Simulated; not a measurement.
Input and output of a single-point calculation on MgGeP2 (P-4m2) from a database structure (HSE06). The cell was relaxed with r2SCAN and then strained (epitaxial -4.21 % in the xy plane, free normal strain +3.26 %), with the atoms relaxed again with r2SCAN; k points keep the names of the unstrained zone.

The input:
```yaml
crystal:
  lattice:
    - [3.689483018, 0.0, 0.0]
    - [0.0, 3.689483018, 0.0]
    - [0.0, 0.0, 6.1145716863]
  atoms:
    - { symbol: Mg, position: [0.0, 0.0, 0.0] }
    - { symbol: Ge, position: [0.5, 0.5, 0.5] }
    - { symbol: P, position: [0.0, 0.5, 0.2715615839] }
    - { symbol: P, position: [0.5, 0.0, 0.7284384161] }
kpoints:
  mp_grid: { grid: [4, 4, 4] }
  band_path:
    path:
      - [0.0, 0.0, 0.0]
      - [0.0, 0.5, 0.0]
      - [0.5, 0.5, 0.0]
      - [0.0, 0.0, 0.5]
      - [0.0, 0.5, 0.5]
      - [0.5, 0.5, 0.5]
    npoints: 1
hamiltonian:
  xc: hse06
scf:
  occupations: { method: fixed }
  n_extra_bands: 5
output:
  forces: true
  stress: true
  eigenvalues: true
  write_density: true
  write_potential: true
  elf: true
  volumetric_format: npy
```

Command: `dft run input.yaml --threads 4 --pin off --max-ram 3686MiB --backend cpu --events-out ev --progress --plain --runs-dir out`. Wall time 56 s on 4 threads of Arm Neoverse N1 (shared host); peak host memory 1.5 GiB.

Abridged output:
```
Functional definition: HSE06
Crystal: 4 atoms, lattice volume = 83.233 Å³
Basis set: ecut = 420 eV, 1613 PW (Γ)
Bands: 22, of which v1, the nominal top of the filled ones, is band 17 counted from 1 (16 counted from 0)
Symmetry: 8 space group operations
Space group: P-4m2 (ITA 115)
k-points: 18 of 64 (time reversal used)
Exchange kernel: α = 0.2500, screened, ω = 0.2079 Å⁻¹, Wigner–Seitz truncation, v(0) = 1032.5101 eV·Å³, q-mesh 4×4×4
preconditioner: auto → none  [insulator: Δε(μ)=0.928 eV  ℏωp=16.3 eV]
hybrid outer 1: dexx = +1.022e-2 eV, tail = 5.17e-5 eV
hybrid outer 2: dexx = +5.440e-7 eV, tail = 2.79e-8 eV, Δε = 3.23e-3 eV, ΔF = 3.08e-3 eV/Å
Free energy (F): -7733.221327 eV
Fermi energy:    6.435844 eV
--- Forces (eV/Å), atoms counted from 1 ---
  atom   1  Mg      0.00000      0.00000      0.00000
  atom   2  Ge      0.00000      0.00000      0.00000
  atom   3  P       0.00000      0.00000      0.05110
  atom   4  P       0.00000      0.00000    -0.05110
--- Stress (GPa, compression-positive) ---
        6.140438       0.000000       0.000000
        0.000000       6.140438       0.000000
        0.000000       0.000000      -0.385688
  P = ⅓ Tr σ = 3.9651 GPa (39.651 kbar)
```

The file bands.tsv (bands near the Fermi energy, numbered from 0, rounded):
```tsv
# k_distance	band_12	band_13	band_14	band_15	band_16	band_17	band_18	band_19	band_20
# fermi_ev = 6.435844
# [0, 0, 0] at k_distance = 0.000000
# [0, 0.5, 0] at k_distance = 0.851499
# [0.5, 0.5, 0] at k_distance = 1.702999
# [0, 0, 0.5] at k_distance = 3.012228
# [0, 0.5, 0.5] at k_distance = 3.863727
# [0.5, 0.5, 0.5] at k_distance = 4.715227
# levels_relative_to = fermi_ev
0.000	-3.068	-3.068	-1.244	-0.064	-0.064	1.283	1.846	4.498	4.950
0.851	-4.703	-3.990	-3.795	-2.229	-0.039	2.747	4.482	5.364	5.534
1.703	-4.739	-4.241	-3.485	-3.485	-2.251	1.169	1.767	1.767	3.823
3.012	-3.753	-2.935	-2.935	-0.499	-0.499	2.184	2.507	4.599	5.535
3.864	-5.869	-2.607	-2.201	-1.826	-0.019	0.969	3.311	3.960	4.815
4.715	-5.097	-3.811	-3.811	-3.479	-3.402	3.526	3.824	3.824	4.662
```
In order the rows are Γ, X, M, Z, R, A.

Planar averages along the third cell vector, from rho_z.tsv and v_z.tsv (valence density with its augmentation; electrostatic potential energy of an electron, of which only differences have a meaning):

| z (Å) | ρ (e/Å³) | v_es (eV) |
| --- | --- | --- |
| 0.00 | 0.998 | 0.31 |
| 0.27 | 0.594 | 1.88 |
| 0.54 | 0.189 | 4.81 |
| 0.82 | 0.169 | 5.98 |
| 1.09 | 0.216 | 4.38 |
| 1.36 | 0.234 | 1.59 |
| 1.49 | 0.236 | 0.61 |
| 1.77 | 0.247 | 0.14 |
| 2.04 | 0.271 | 1.49 |
| 2.31 | 0.289 | 2.88 |
| 2.58 | 0.395 | 2.53 |
| 2.85 | 1.001 | 1.49 |
| 3.13 | 1.366 | 1.20 |
| 3.40 | 0.612 | 1.98 |
| 3.67 | 0.314 | 2.91 |
| 3.94 | 0.280 | 2.37 |
| 4.21 | 0.259 | 0.63 |
| 4.48 | 0.239 | 0.12 |
| 4.62 | 0.236 | 0.61 |
| 4.89 | 0.229 | 2.95 |
| 5.16 | 0.194 | 5.49 |
| 5.44 | 0.155 | 5.73 |
| 5.71 | 0.330 | 3.40 |
| 5.98 | 0.875 | 0.74 |

HSE06 gives an indirect gap of 0.97 eV, from Γ–X (0.50 of the way from Γ) to R; the least direct gap is 0.99 eV at R. Least and direct gap differ so little that the kind isn't settled. With the atoms held, the mean pressure is +4.0 GPa (compression positive). (The program warns that its thresholds are loose for a hybrid's stress.) The largest force is 0.05 eV/Å.

Calculated for a static, non-magnetic cell.

The runs are scalar-relativistic, without spin-orbit coupling.

The meshes of the hybrids are coarse, so their gaps aren't converged to the digits shown.
